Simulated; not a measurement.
The elements of this relaxed crystal are hidden behind letters.

```
lattice vectors (Å)
   5.3038    0.0000    0.0000
   0.0000    4.0301    0.0000
   0.0000    0.0000    7.4425
fractional positions
X 0.2992 0.2500 0.9018
X 0.7008 0.7500 0.0982
X 0.7992 0.2500 0.5982
X 0.2008 0.7500 0.4018
Z 0.5140 0.7500 0.7879
Z 0.4860 0.2500 0.2121
Z 0.0140 0.7500 0.7121
Z 0.9860 0.2500 0.2879
Z 0.8334 0.2500 0.9348
Z 0.1666 0.7500 0.0652
Z 0.3334 0.2500 0.5652
Z 0.6666 0.7500 0.4348
```

The calculation used an electronic-structure code, DFT PBE, scalar-relativistic, plane waves, PAW. Plane waves to 420 eV, an 8×10×6 mesh through Γ for the 12-atom cell and 0.10 eV Gaussian smearing; no spin polarisation.

* Space group: Pnma (No. 62)
* Conventional cell: a = 5.304 Å, b = 4.030 Å, c = 7.442 Å
* Volume per atom: 13.26 Å³
* Density: 9.61 g/cm³
* Formation energy: −0.39 eV/atom
* Gap on the 8×10×6 mesh of the 12-atom cell: 0 eV (a metal)

Energies are uncorrected and count from the elements' standard states at the same level.

Q: X is a p-block element of period 3 and Z is a d-block element of period 5. Which elements are they?

A: X = Si, Z = Ru, so the formula is SiRu2. Density times volume gives a mean mass of 9.61 × 13.26/1.6605 = 76.7 u per atom, and this set has 76.7 u. Among the elements that the hints allow, noble gases aside, only these give it. Si has 7 Ru at 2.46–2.51 Å and 3 Ru at 2.84–2.89 Å; Ru on its first site is surrounded by 3 Si at 2.46–2.51 Å, 8 Ru at 2.71–2.85 Å and 2 Si at 2.89 Å; Ru on its second site is surrounded by 4 Si at 2.46–2.51 Å, 8 Ru at 2.75–2.85 Å and 1 Si at 2.84 Å.

Symmetry constrained the relaxation, so the result can be a saddle point.

Wall times with 12 atoms in the input, where recorded: PBE single point (2 runs), 14 to 72 s each; PBE cell relaxation (2 runs), 62 s to 8.3 min each. They ran on one thread of Intel Xeon Platinum 8488C (Sapphire Rapids). Launch command: `dft run input.yaml --threads 1 --pin off --max-ram 2560MiB --backend cpu --events-out ev --progress --plain --runs-dir out`. Each time covers all that its run computed. The hosts were shared, and the program was a development build.
